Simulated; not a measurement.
# Convergence of AlGa3N4 with the occupation rule

The calculation used DFT PBE, scalar-relativistic, plane waves, PAW.

```
Al Ga N
1.0
     4.47169    0.00000    0.00000
     0.00000    4.47169    0.00000
     0.00000    0.00000    4.47169
Al Ga N
1 3 4
Direct
  0.00000 0.00000 0.00000
  0.50000 0.50000 0.00000
  0.50000 0.00000 0.50000
  0.00000 0.50000 0.50000
  0.75571 0.75571 0.24429
  0.75571 0.24429 0.75571
  0.24429 0.75571 0.75571
  0.24429 0.24429 0.24429
```

- plane-wave cutoff: 420 eV
- Γ-centred k-mesh: 6×6×6
- spin treatment: unpolarised

The atoms stay fixed while the occupation rule is varied. ΔE is the energy extrapolated to zero smearing, less that of the reference run (6×6×6 Γ-centred mesh, Gaussian smearing 0.02 eV). The cell isn't necessarily relaxed at this level. Pressure is positive in compression.

| rule, width (eV) | ΔE (meV/atom) | ΔF, free energy (meV/atom) | P (GPa) | largest change of a force component (eV/Å) | gap on mesh (eV) | width that the program used (eV) |
| --- | --- | --- | --- | --- | --- | --- |
| Gaussian 0.02 | 0.00 | 0.00 | 4.99 | 0.000 | 2.329 | 0.02 |
| Gaussian 0.24000000000000002 | ? | ? | ? | ? | ? | ? |
| Fermi–Dirac 0.48 | ? | ? | ? | ? | ? | ? |
| Methfessel–Paxton 0.24000000000000002 | 0.00 | 0.00 | 4.99 | 0.000 | 2.328 | 0.24 |
| cold 0.13 | 0.00 | 0.00 | 4.99 | 0.000 | 2.328 | 0.13 |
| cold 0.24000000000000002 | 0.00 | 0.00 | 4.99 | 0.000 | 2.328 | 0.24 |
| cold 0.9400000000000001 | 0.00 | 0.00 | 4.99 | 0.000 | 2.328 | 0.331 |
| tetrahedron | ? | ? | ? | ? | ? | ? |
| fixed | 0.00 | 0.00 | 4.99 | 0.000 | 2.328 | 0 |

Problem. Fill in the withheld rows.

Solution. The withheld rows:

| rule, width (eV) | ΔE (meV/atom) | ΔF, free energy (meV/atom) | P (GPa) | largest change of a force component (eV/Å) | gap on mesh (eV) | width that the program used (eV) |
| --- | --- | --- | --- | --- | --- | --- |
| Gaussian 0.24000000000000002 | 0.00 | 0.00 | 4.99 | 0.000 | 2.328 | 0.24 |
| Fermi–Dirac 0.48 | 5.57 | -3.11 | 5.23 | 0.002 | 2.330 | 0.48 |
| tetrahedron | 0.00 | 0.00 | 4.99 | 0.000 | 2.329 | 0.1 |

Cost: 9 timed runs behind this (PBE single point; inputs of 8 atoms) needed 2.5 to 4.6 s of wall time each (median 2.8 s), on 2 threads of Intel Xeon at 2.7 GHz. Launch command: `dft run input.yaml --threads 2 --pin off --max-ram 5120MiB --backend cpu --events-out ev --progress --plain --runs-dir out`. The hosts were shared, and the program was a development build.
